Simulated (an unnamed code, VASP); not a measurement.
Ta: VASP beside the unnamed code

```
Ta
1.0
     0.00000    2.08591    2.08591
     2.08591    0.00000    2.08591
     2.08591    2.08591    0.00000
Ta
1
Direct
  0.00000 0.00000 0.00000
```

This isn't the form of Ta at room conditions, which is bcc.

Alike in both runs: task relaxation of cell and atoms; functional PBE; dispersion D3(BJ); k mesh 18 × 18 × 18; occupations gaussian, width 0.1 eV; no spin polarisation.

|  | VASP | unnamed code |
| --- | --- | --- |
| version | VASP 6.6.1 | unnamed code |
| potentials or method | VASP PAW PBE potentials, release 64 (Ta_pv) | scalar-relativistic, plane waves, PAW |
| plane-wave cutoff (eV) | 600 | 420 |
| valence electrons in the cell | 11 | 13 |

|  | VASP | unnamed code | unnamed code less VASP |
| --- | --- | --- | --- |
| gap on the k mesh at the Fermi level, each at its own relaxed structure (eV) | none | none | - |
| relaxed volume (Å³/atom) | 18.29 | 18.28 | -0.005 |
| relaxed cell length with the largest relative difference (Å) | 2.957 | 2.957 | -0.0002 |

A gap of «none» marks a metal or a gap that the smearing closes. The two sets of potentials don't hold the same shells in valence.

Caveats: pairwise dispersion overbinds metals, which lowers pressure and volume. Spin-orbit coupling is left out, which matters for the levels of Ta.
